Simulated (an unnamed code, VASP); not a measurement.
# Two plane-wave programs on Ge

INCAR

```
SYSTEM = Ge
  PREC = Accurate
  ENCUT = 600
  EDIFF = 1E-6
  ISMEAR = -1
  SIGMA = 0.05
  LREAL = .FALSE.
  LASPH = .TRUE.
  NELM = 100
  ALGO = Fast
  ISIF = 3
  LWAVE = .FALSE.
  LCHARG = .FALSE.
  GGA = B5
  ALDAX = 1.0
  AGGAX = 1.0
  AGGAC = 1.0
  ALDAC = 0.0
  IBRION = 2
  NSW = 60
  EDIFFG = -0.01
```

The input KPOINTS:

```
Automatic mesh
0
G
  11 11 11
  0 0 0
```

Contents of POSCAR:

```
Ge
1.0
   -0.0282083000      2.1019966500      2.1134578200
    2.0716247400     -0.0325513900      2.1178009100
    2.0429605600      2.0776755600     -0.0038872100
Ge
1
Direct
    0.0000000000      0.0000000000      0.0000000000
```

Contents of input.yaml:

```yaml
crystal:
  lattice:
    - [-0.0282083, 2.10199665, 2.11345782]
    - [2.07162474, -0.03255139, 2.11780091]
    - [2.04296056, 2.07767556, -0.00388721]
  atoms:
    - { symbol: Ge, position: [0.0, 0.0, 0.0] }
hamiltonian:
  xc: blyp
  pseudopotentials: { kind: paw }
kpoints:
  mp_grid: { grid: [11, 11, 11] }
scf:
  occupations: { method: fermi_dirac, width: 0.05 }
output:
  forces: true
  stress: true
  eigenvalues: true
  write_density: true
  write_potential: true
  elf: true
  volumetric_format: npy
relax:
  f_tol: 0.01
  max_steps: 40
  cell: { stress_tol: 0.05 }
```

This isn't the form of Ge at room conditions, which is diamond.

Alike in both runs: task relaxation of cell and atoms; functional BLYP; k mesh 11 × 11 × 11; occupations fermi-dirac, width 0.05 eV; no spin polarisation.

```csv
,VASP,unnamed code
version,VASP 6.6.1,unnamed code
potentials or method,"VASP PAW PBE potentials, release 64 (Ge_d)",unnamed-code PAW
plane-wave cutoff (eV),600,420
valence electrons in the cell,14,14
```

The unnamed code gave:

| Quantity | Value |
| --- | --- |
| gap on the k mesh at the Fermi level, each at its own relaxed structure (eV) | none |
| relaxed volume (Å³/atom) | 21.75 |
| relaxed cell length with the largest relative difference (Å) | 3.113 |
| energy change over the relaxation (meV/atom) | -103 |

Q: Estimate VASP's values.

A: gap on the k mesh at the Fermi level, each at its own relaxed structure (eV): none; relaxed volume (Å³/atom): 21.77; relaxed cell length with the largest relative difference (Å): 3.116; energy change over the relaxation (meV/atom): -105.

A gap of «none» marks a metal or a gap that the smearing closes.

Caveats: the volume moved by over 15 %; the PAW data sets were made with another functional, which shifts forces and pressure a little (VASP); the plane-wave basis is chosen anew once the cell has moved, so the energies of steps on either side of that aren't comparable (unnamed code); the PAW data sets come from PBE, with cores solved anew for the run's functional, which leaves a small shift of forces and pressure (unnamed code).

Time and hardware:

- unnamed code: 44 s of wall time on 2 threads of an Arm Neoverse V1, started by `dft run input.yaml --threads 2 --pin off --max-ram 5632MiB --backend cpu --events-out ev --progress --plain --runs-dir out`.

Each run was timed once on a host shared with other jobs, which can slow it. The unnamed code's time covers its whole relaxation, of 8 steps. The unnamed code was a development build. These times show the scale of the cost.
